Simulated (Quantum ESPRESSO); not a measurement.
The system is SiTe2.

```
Te Si
1.0
     3.80047    0.00000    0.00000
    -1.90024    3.29130    0.00000
     0.00000    0.00000    7.07909
Te Si
2 1
Direct
  0.66667 0.33333 0.22659
  0.33333 0.66667 0.77341
  0.00000 0.00000 0.00000
```

The cell comes from a database or a generator and needn't be the stable form of this composition.

| Item | Value |
| --- | --- |
| Program | Quantum ESPRESSO 7.5 |
| Task | relaxation of cell and atoms |
| Functional | PBEsol |
| Dispersion | D3 |
| Potentials or basis | GBRV 1.5 PBEsol |
| Cutoff | 612 eV |
| Density cutoff | 4898 eV |
| k mesh | 8 × 8 × 4 |
| Occupations | fermi-dirac, width 0.05 eV |
| Spin | no spin polarisation |

At the start: pressure -2.0 GPa; volume 29.52 Å³/atom.

Where does the relaxation end?

Over 12 steps the energy falls by 21.9 meV/atom and the volume is 26.18 Å³/atom (-11.3 %); space group P-3m1 (No. 164, to 0.05 Å).

The path:
| step | energy change (eV) | largest force (eV/Å) | pressure (GPa) | volume (Å³) |
| --- | --- | --- | --- | --- |
| 1 | 0.0000 | 0.1608 | -1.95 | 88.55 |
| 2 | -0.0072 | 0.1648 | -1.75 | 88.10 |
| 3 | -0.0389 | 0.1752 | 0.30 | 83.90 |
| 4 | -0.0400 | 0.1488 | 0.11 | 84.09 |
| 5 | -0.0430 | 0.0319 | -0.40 | 84.26 |
| 6 | -0.0446 | 0.0335 | -0.55 | 84.01 |
| 7 | -0.0471 | 0.0966 | -0.61 | 83.35 |
| 8 | -0.0516 | 0.1294 | -0.56 | 82.08 |
| 9 | -0.0593 | 0.1658 | -0.26 | 79.14 |
| 10 | -0.0621 | 0.1423 | -0.19 | 78.68 |
| 11 | -0.0657 | 0.0019 | -0.12 | 78.84 |
| 12 | -0.0658 | 0.0028 | -0.02 | 78.54 |

Final structure:
```
Te Si
1.0
     3.72534    0.00000    0.00000
    -1.86267    3.22624    0.00000
     0.00000    0.00000    6.53503
Te Si
2 1
Direct
  0.66667 0.33333 0.25074
  0.33333 0.66667 0.74926
  0.00000 0.00000 0.00000
```

The PBEsol+D3 cell relaxation behind this (3 atoms in its input) took 3.6 min (wall time) on 2 MPI ranks of Arm Neoverse V1. The host was shared with other jobs, which can slow a run.
